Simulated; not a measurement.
**NiI2 (R-3m): the volume from the results**

```
Ni I
1.0
     1.94600    1.12352    6.54467
    -1.94600    1.12352    6.54467
     0.00000   -2.24705    6.54467
Ni I
1 2
Direct
  0.00000 0.00000 0.00000
  0.25000 0.25000 0.25000
  0.75000 0.75000 0.75000
```

The reference geometry is a structure as deposited in COD (the entry's cell lengths or inner coordinates differ somewhat from later room-temperature determinations); nothing is relaxed.

Settings: PBE, 10×10×10 k mesh, Fermi–Dirac smearing of 0.1 eV. PAW means the program on its default frozen-core files. Site moments are integrated in spheres about the atoms. Start moments (μB): Ni1 1.5.

The cell is scaled evenly, and every run starts from the same moments. Some of the runs:

```tsv
V/V₀	cell moment (μB)	largest site moment (μB)	F − F(V₀) (meV/atom)	pressure (GPa)
0.66	0.00	0.00	738	38.1
0.92	1.75	1.15	20	3.3
1.25	1.96	1.35	152	-5.3
```

Question: Another run of the series gave cell moment (μB) = 1.94, largest site moment (μB) = 1.31, F − F(V₀) (meV/atom) = 34, pressure (GPa) = -3.2. At which V/V₀ was it made?
A. 0.96
B. 0.8
C. 0.74
D. 1.1
E. 1.04
F. 0.86

Answer: D. V/V₀ = 1.1.

Question: Another run of the series gave cell moment (μB) = 1.83, largest site moment (μB) = 1.20, F − F(V₀) (meV/atom) = 3, pressure (GPa) = 1.3. At which V/V₀ was it made?
A. 0.86
B. 1.1
C. 0.96
D. 0.8
E. 0.74
F. 1.04

Answer: C. V/V₀ = 0.96.

The whole series:

| V/V₀ | cell moment (μB) | largest site moment (μB) | F − F(V₀) (meV/atom) | pressure (GPa) |
| --- | --- | --- | --- | --- |
| 0.66 | 0.00 | 0.00 | 738 | 38.1 |
| 0.74 | 0.00 | 0.00 | 339 | 19.4 |
| 0.8 | 1.01 | 0.67 | 176 | 12.0 |
| 0.86 | 1.52 | 1.00 | 75 | 7.1 |
| 0.92 | 1.75 | 1.15 | 20 | 3.3 |
| 0.96 | 1.83 | 1.20 | 3 | 1.3 |
| 1 | 1.88 | 1.24 | 0 | -0.3 |
| 1.04 | 1.91 | 1.27 | 7 | -1.7 |
| 1.1 | 1.94 | 1.31 | 34 | -3.2 |
| 1.25 | 1.96 | 1.35 | 152 | -5.3 |

Under strong compression frozen cores are worth checking against an all-electron run. The runs typed with the search for lower states off end where their start leads. Spin–orbit coupling is left out although heavy atoms are present. The magnetic state is the one that this cell and start allow. It needn't be the compound's measured order, which may need a larger cell or be absent.

Timing: 10 timed runs behind this (inputs of 3 atoms) needed 22 to 56 s of wall time each (median 39 s), on 2 threads of Arm Neoverse V1. Launch command: `dft run input.yaml --threads 2 --pin off --max-ram 6144MiB --backend cpu --events-out ev --progress --plain --runs-dir out`. The hosts were shared with other jobs. The program was a development build.
